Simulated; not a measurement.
## BP under pressure

Computed with DFT PBE, scalar-relativistic, plane waves, PAW. Run with 420 eV cutoff, 12×12×6 k-mesh, Gaussian smearing of 0.02 eV, no spin polarisation.

The relaxed crystal:

```
B P
1.0
     3.19974    0.00000    0.00000
    -1.59987    2.77106    0.00000
     0.00000    0.00000    5.30562
B P
2 2
Direct
  0.66667 0.33333 0.50038
  0.33333 0.66667 0.00038
  0.66667 0.33333 0.87462
  0.33333 0.66667 0.37462
```

Cell and atoms are relaxed at each pressure within the symmetry of the start, at zero temperature, so transitions that lower the symmetry aren't seen. The k-mesh given is that at zero pressure and may differ at others. Gaps are Kohn–Sham gaps over the whole zone.

(1) Give the structure at -1 GPa.

Results:

(1)
```
B P
1.0
     3.20599    0.00000    0.00000
    -1.60299    2.77647    0.00000
     0.00000    0.00000    5.31742
B P
2 2
Direct
  0.66667 0.33333 0.50039
  0.33333 0.66667 0.00039
  0.66667 0.33333 0.87461
  0.33333 0.66667 0.37461
```
The structure is hexagonal, space group P6_3mc (No. 186). Conventional cell: a = 3.206 Å, b = 3.206 Å, c = 5.317 Å, α = 90.00°, β = 90.00°, γ = 120.00°. Around B (site symmetry 3m) lie 4 P at 1.97 to 1.99 Å. P (site symmetry 3m) is surrounded by 4 B at 1.97 to 1.99 Å.

This wurtzite form isn't the usual stable structure of the compound.

Run times: 14 of the runs behind this (inputs of 4 atoms) took 5.2 to 61 s of wall time each (median 12 s), on 1 to 4 threads of Intel Xeon 6975P-C (Granite Rapids) or Intel Xeon Platinum 8488C (Sapphire Rapids). Of these: PBE cell relaxation, 6.1 s on 4 threads. The hosts were shared, so the times are rough. The program was a development build.
